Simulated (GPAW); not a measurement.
Set up this calculation in GPAW 26.7.0, as an ASE script.

```
Task                : single point
Functional          : TB-mBJ
Potentials or basis : GPAW PAW data sets for LDA (gpaw-data 1.2.1)
Cutoff              : 800 eV
Basis               : pw
k mesh              : 4 × 4 × 4
Occupations         : fermi-dirac, width 0.05 eV
Spin                : no spin polarisation
Maxiter             : 150
```

The system is Ba3PbO.

```
Pb Ba O
1.0
     5.45900    0.00000    0.00000
     0.00000    5.45900    0.00000
     0.00000    0.00000    5.45900
Pb Ba O
1 3 1
Direct
  0.00000 0.00000 0.00000
  0.50000 0.50000 0.00000
  0.50000 0.00000 0.50000
  0.00000 0.50000 0.50000
  0.50000 0.50000 0.50000
```

The input as run:

run.py

```python
from ase import Atoms
from ase.dft.bandgap import bandgap
from ase.io import write
from gpaw import GPAW, PW

atoms = Atoms(['Pb', 'Ba', 'Ba', 'Ba', 'O'],
              cell=[[5.459, 0.0, 0.0],
                    [0.0, 5.459, 0.0],
                    [0.0, 0.0, 5.459]],
              scaled_positions=[[0.0, 0.0, 0.0],
                                [0.5, 0.5, 0.0],
                                [0.5, 0.0, 0.5],
                                [0.0, 0.5, 0.5],
                                [0.5, 0.5, 0.5]],
              pbc=True)

calc = GPAW(mode=PW(800),
            xc='TB09',
            kpts={'size': (4, 4, 4), 'gamma': True},
            occupations={'name': 'fermi-dirac', 'width': 0.05},
            nbands=41,
            convergence={'density': 1e-05, 'energy': 1e-05},
            eigensolver='cg',
            maxiter=150,
            txt='gpaw.txt')
atoms.calc = calc
energy = atoms.get_potential_energy()
calc.write('gs.gpw')
write('result.traj', atoms)
print('Fermi level:', round(calc.get_fermi_level(), 4), 'eV')
print(f'Gap: {bandgap(calc)[0]:.4f} eV, direct: {bandgap(calc, direct=True)[0]:.4f} eV')
```

Potentials or basis: GPAW PAW data sets for LDA (gpaw-data 1.2.1), pw.

Command:

```bash
$ OMP_NUM_THREADS=1 python run.py
```

Results of the run:

| Quantity | Value |
| --- | --- |
| Band gap on the k mesh | none (metal or under the smearing width) |

Caveat: a model potential gives levels but no total energy.

It took 3.9 min on 1 thread of Arm Neoverse V2 (shared host), peak memory 0.56 GiB.
